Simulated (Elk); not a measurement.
GaP in Elk: the effect of functional

Crystal: GaP.

```xyz
4
Lattice="1.9430 1.1218 6.4308 -1.9430 1.1218 6.4308 0.0000 -2.2436 6.4308" Properties=species:S:1:pos:R:3 pbc="T T T"
Ga    0.0000    0.0000   10.8930
Ga    0.0000    0.0000    8.3994
P     0.0000    0.0000   18.1853
P     0.0000    0.0000    1.1072
```

Measurements of this composition are mostly on another form, of space group No. 216.

Alike in all runs:

* Program: Elk 11.2.3 (patched build)
* Task: band structure
* Potentials or basis: APW+lo
* rgkmax: 8
* k mesh: 6 × 6 × 6
* Occupations: fermi-dirac, width 0.05 eV
* Spin: no spin polarisation

```csv
functional,gap on the mesh (eV)
LDA,0.71
PBEsol,0.73
TB-mBJ,?
```

What does the run with functional TB-mBJ give?

gap on the mesh 1.50 eV.

Caveats: some core charge leaks from the spheres; this is a model potential without an energy functional, so only levels have meaning (some runs).

A k mesh can miss the band edges.

Wall times with 4 atoms in the input: LDA band structure, 43 s; PBEsol band structure, 82 s; TB-mBJ band structure, 4.6 min. They ran on 4 threads of Arm Neoverse V2. The times give a sense of scale, and aren't a controlled comparison. The hosts were shared, so the times are rough.
